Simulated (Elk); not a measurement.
# MnNi3 under changes of volume

One of the cells (11.596 Å³/atom); the others are scaled copies at fixed shape and fractional positions:

```
Ni Mn
1.0
     3.59300    0.00000    0.00000
     0.00000    3.59300    0.00000
     0.00000    0.00000    3.59300
Ni Mn
3 1
Direct
  0.50000 0.50000 0.00000
  0.50000 0.00000 0.50000
  0.00000 0.50000 0.50000
  0.00000 0.00000 0.00000
```

| Quantity | Value |
| --- | --- |
| Program | Elk 11.2.3 (patched build) |
| Functional | PBEsol |
| Potentials or basis | APW+lo converged |
| rgkmax | 10 |
| k mesh | 7 × 7 × 7 |
| Occupations | fermi-dirac, width 0.05 eV |
| Spin | collinear spin, ferromagnetic start |
| Seed fields in the spheres | [1.0, 1.0, 1.0, 4.0] a.u. |

```tsv
volume (Å³/atom)	energy over the lowest point (meV/atom)	moment (μB per cell)
10.900	0.00	4.55
11.132	6.90	4.64
11.364	19.05	4.72
11.596	35.81	4.80
11.828	56.65	4.87
12.060	81.13	4.93
12.292	?	?
```

Question: What does the run at 12.292 Å³/atom give?

Answer: Energy over the lowest point 108.74 meV/atom; moment 4.99 μB per cell.

Worked out: A Birch-Murnaghan fit of order 3 (a polynomial in V^(-2/3)) to the other rows has its minimum at 10.75 Å³/atom, just outside them, with B0 = V·E''(V) = 205 GPa and B' = 4.7. It gives 108.79 meV/atom at 12.292 Å³/atom, against the run's 108.74. A parabola through the other rows of the moment, of slope 0.226 μB per Å³/atom there, extrapolates to 4.99 μB, against the run's 4.99.

Energies are extrapolated to zero smearing.

Caveats: no other magnetic states were tried; some core charge leaks from the spheres.

Run times: 7 timed runs behind this (PBEsol equation of state; inputs of 4 atoms) needed 3.8 to 4.4 min of wall time each (median 3.8 min), on 4 threads of Arm Neoverse V1. Launch command: `OMP_NUM_THREADS=4 elk`. The hosts were shared, so the times are rough.
